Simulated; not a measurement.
# Ta2Sn2O7 with Sn replacing Ta — ¹¹⁹Sn Mössbauer parameters

Cell: a cell of Ta2Sn2O7 (space group Fd-3m) built from an entry of the Crystallography Open Database (COD), with all atoms left at the host's positions.

```cif
data_Ta3Sn5O14
_symmetry_space_group_name_H-M 'R-3m:H'
_symmetry_Int_Tables_number 166
_cell_length_a 7.4034
_cell_length_b 7.4034
_cell_length_c 18.1346
_cell_angle_alpha 90.000
_cell_angle_beta 90.000
_cell_angle_gamma 120.000
loop_
_atom_site_label
_atom_site_type_symbol
_atom_site_symmetry_multiplicity
_atom_site_Wyckoff_symbol
_atom_site_fract_x
_atom_site_fract_y
_atom_site_fract_z
Sn1 Sn 3 b 0.0000 0.0000 0.5000
Ta Ta 9 e 0.8333 0.1667 0.6667
Sn5 Sn 3 a 0.0000 0.0000 0.0000
Sn6 Sn 9 d 0.1667 0.8333 0.8333
O9 O 6 c 0.0000 0.0000 0.8750
O11 O 18 h 0.8000 0.2000 0.7750
O12 O 18 h 0.1333 0.2667 0.6917
```

One atom of each set is listed; the run and its k-mesh use a cell of 22 atoms with edges of 7.40, 7.40, 7.40 Å.

All values are calculated (DFT, PBE, plane waves and PAW, scalar-relativistic, 420 eV cutoff, Γ-centred 3×3×3 k-points, Fermi–Dirac smearing 0.01 eV, cell charge -1), not measured.

Isomer shifts (against SnO₂) follow from the electron density at the nucleus, δ = α(ρ − ρ₀), with α = 0.099 mm s⁻¹ a₀³ and ρ₀ = 183191.44 a₀⁻³ from a line fitted to 8 measured compounds at this level of theory (rms miss 0.12 mm/s). ΔE_Q = ½eQV_zz(1 + η²/3)^½ with Q = -0.132 b for the 23.9 keV state.

Problem. What would the ¹¹⁹Sn spectrum's parameters be?

Solution. 

| site | atoms | first shell | ρ − ρ₀ (a₀⁻³) | δ (mm/s) | ΔE_Q (mm/s) | η |
| --- | --- | --- | --- | --- | --- | --- |
| Sn1 | 1 | 6 O at 2.01 Å | -0.6 | -0.06 | -0.36 | 0.00 |
| Sn5 | 1 | 8 O at 2.27–2.60 Å | 42.3 | 4.18 | 2.06 | 0.00 |
| Sn6 | 3 | 8 O at 2.27–2.60 Å | 42.9 | 4.24 | 1.86 | 0.17 |

The shift of Sn1 is typical of Sn(IV) in an ionic setting.

The defect repeats with the cell of 22 atoms, so it feels its images: sites between two images don't show the values beside a lone defect, and zeros or small values of η there can come from the images' arrangement. Sn carries a gradient in the pure host already, so the values there aren't the defect's effect alone. A uniform background compensates the cell's charge. Without spin–orbit coupling (the program notes it for Sn) the gradients can shift by some per cent, and by up to a factor of two, as the program warns. The cell keeps the host's lattice, where the PBE pressure is 8 GPa (in a charged cell this depends on the convention for the mean potential). The neighbours have not yet relaxed around the defect (largest force 1.8 eV/Å), so a real crystal will differ. Shifts outside the range of the fitted compounds (-0.5 to 3.2 mm/s for Sn) are extrapolations.

Cost: the run behind this (22 atoms in its input) needed 24 s of wall time on one thread of Arm Neoverse V2. Launch command: `dft run input.yaml --threads 1 --pin off --max-ram 2560MiB --backend cpu --events-out ev --progress --plain --runs-dir out`. The machine was shared, and the program was a development build.
